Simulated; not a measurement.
Space group P6_3/mmc (No. 194). a = 4.028 Å, b = 4.028 Å, c = 4.916 Å, α = 90.00°, β = 90.00°, γ = 120.00°
| atom | site | symmetry | x | y | z |
| --- | --- | --- | --- | --- | --- |
| Y | 2d | -6m2 | 0.3333 | 0.6667 | 0.7500 |
| N | 2c | -6m2 | 0.3333 | 0.6667 | 0.2500 |

Equation of state of this YN structure (not necessarily the ground state), with shape and atoms relaxed at each volume where symmetry leaves them free. Method: DFT PBE, scalar-relativistic, plane waves, PAW.

Cutoff 420 eV; k points 9×9×6 on the computed 4-atom cell (Γ-centred); Gaussian smearing, width 0.02 eV; no spin polarisation.

```csv
V (Å³/atom),E − E(largest V) (meV/atom),P (GPa),gap on mesh (eV)
15.194,64.69,21.41,0.57
15.712,6.49,14.75,0.62
16.230,-31.77,9.05,0.66
16.748,-52.92,4.16,0.70
17.266,-59.42,-0.03,0.73
17.784,-53.37,-3.62,0.76
18.302,-36.55,-6.71,0.79
18.992,0.00,-10.15,0.82
```

Q: Fit a third-order Birch–Murnaghan equation to E(V).

A: V0 = 17.26 Å³/atom, B0 = 129 GPa, B0' = 4.1.

This form isn't the usual stable structure of the compound.

Wall-clock times with 4 atoms in the input, where recorded: PBE fixed-volume relaxation (7 runs), 8.3 to 12 s each; PBE cell relaxation, 17 s. They ran on one thread of Arm Neoverse V2. Each time covers all that its run computed. The hosts were shared with other jobs. The program was a development build.
